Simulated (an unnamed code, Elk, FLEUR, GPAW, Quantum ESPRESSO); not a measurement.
**MgO: energy against volume and a worked fit**

It takes space group Fm-3m (No. 225, cubic). Conventional cell: a = 4.194 Å, b = 4.194 Å, c = 4.194 Å, α = 90.00°, β = 90.00°, γ = 90.00°. Mg (site symmetry m-3m) has 6 O at 2.10 Å as nearest neighbours. O (site symmetry m-3m) is surrounded by 6 Mg at 2.10 Å.

The cell is a database's computed one, not the measured one.

The cell was scaled at fixed shape and fractions and run with GPAW, PAW data sets generated for this functional, cutoff 800 eV; PBEsol, k mesh 11 × 11 × 11 on the cell of 2 atoms, fermi-dirac occupations of 0.05 eV, no spin polarisation, no spin-orbit coupling. Energies are those that the program minimises, any entropy of the smearing included.

```csv
V (Å³/atom),energy over the lowest row (meV/atom)
8.6681,32.93
8.8525,17.90
9.0370,?
9.2214,1.88
9.4058,0.00
9.5902,1.70
9.7747,6.63
```

Problem. Fit the third-order Birch-Murnaghan form, give V0, B0 and B′, and predict the energy left open.

Solution. With y = (V0/V)^(2/3), E = E0 + (9 V0 B0/16) [(y - 1)³ B′ + (y - 1)² (6 - 4y)]. Least squares through the rows shown give V0 = 9.4074 Å³/atom, E0 = 0.00 meV, B0 = 158.0 GPa (1 eV/Å³ = 160.218 GPa) and B′ = 4.11, with a largest miss of 0.01 meV. At V = 9.0370 the form with these constants gives 7.70 meV; the run gave 7.70 meV an atom. Other set-ups at this level, from all their volumes (Å³/atom, GPa): Elk, all-electron APW+lo, large basis: V0 9.358, B0 157.2; FLEUR, all-electron, FLAPW: V0 9.360, B0 157.3; the unnamed code, all-electron LAPW, scalar-relativistic: V0 9.359, B0 157.3; Quantum ESPRESSO, PseudoDojo 0.4.1 SR PBEsol standard: V0 9.355, B0 157.3. Measured volume: 9.339 Å³/atom at 300 K (arxiv:1807.05012), so the fit lies +0.7 % from it. The runs are for a static lattice.

The energy rises faster on compression than on expansion: 7.70 meV/atom at 9.0370 Å³/atom against 6.63 at 9.7747, which are almost equally far from the minimum. This asymmetry is common to solids of every bonding type; in ionic MgO it arises because the short-range Pauli repulsion between closed-shell Mg²⁺ and O²⁻ ions steepens more quickly than the Madelung attraction that holds them together. With B′ = 4.11 the curve stays close to the second-order Birch-Murnaghan form, where B′ is fixed at 4.

The fitted volume exceeds all four comparison values, which agree closely among themselves, while the bulk moduli barely differ. Most of the +0.7 % offset from the measured volume therefore belongs to this set-up, probably its PAW data sets, rather than to PBEsol. Zero-point motion and thermal expansion would enlarge the computed cell further, so the near agreement of the all-electron volumes with the room-temperature one is partly flattering. The recovered energy confirms interpolation within the sampled range, not the equation of state at strong compression.

Wall times with 2 atoms in the input: PBEsol equation of state in the unnamed code, 43 s on one thread, on AMD EPYC 9R45 (Zen 5) or Arm Neoverse V2. The hosts were shared with other jobs. The unnamed code was a development build. Quantum ESPRESSO was version 7.5.
